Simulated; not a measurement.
HgSe:

```xyz
2
Lattice="0.0000 2.9046 2.9046 2.9046 0.0000 2.9046 2.9046 2.9046 0.0000" Properties=species:S:1:pos:R:3 pbc="T T T"
Hg    0.0000    0.0000    0.0000
Se    2.9046    2.9046    2.9046
```

Measurements of this composition are mostly on another form, of space group No. 216.

* Program: an electronic-structure code
* Task: relaxation of cell and atoms
* Functional: HSEsol
* Potentials or basis: built-in PAW
* Cutoff: 420 eV (not typed: the program's choice for these potentials)
* k mesh: 4 × 4 × 4
* Occupations: fermi-dirac, width 0.05 eV
* Spin: no spin polarisation

At the start: volume 24.51 Å³/atom.

Where does the relaxation end?

It ends after 5 steps and the volume is 22.87 Å³/atom (-6.7 %); space group Fm-3m (No. 225, to 0.05 Å).

Step by step:
```tsv
step	energy change (eV)	largest force (eV/Å)	volume (Å³)
1	0.0000	0.0000	49.01
2	-0.0203	0.0000	43.43
3	-0.0490	0.0000	46.07
4	-0.0498	0.0000	45.75
5	-0.0482	0.0000	45.75
```

Final structure:
```cif
data_structure
_symmetry_space_group_name_H-M 'P 1'
_symmetry_Int_Tables_number 1
_cell_length_a 4.0144
_cell_length_b 4.0144
_cell_length_c 4.0144
_cell_angle_alpha 60.000
_cell_angle_beta 60.000
_cell_angle_gamma 60.000
_cell_volume 45.75
loop_
_atom_site_label
_atom_site_type_symbol
_atom_site_fract_x
_atom_site_fract_y
_atom_site_fract_z
_atom_site_occupancy
Hg1 Hg 0.00000 0.00000 0.00000 1
Se1 Se 0.50000 0.50000 0.50000 1
```

Caveat: the k mesh is coarse (spacing up to 0.47 Å⁻¹), so the values aren't converged, least of all with exact exchange; the plane-wave basis is chosen anew once the cell has moved, so the energies of steps on either side of that aren't comparable; the PAW data sets come from PBE, with cores solved anew for the run's functional, which leaves a small shift of forces and pressure.

The HSEsol cell relaxation behind this (2 atoms in its input) took 35 s on one NVIDIA H100 GPU, with 2 threads of AMD EPYC 7R13 (Zen 3). The host was shared, so the time is rough. The program was a development build.
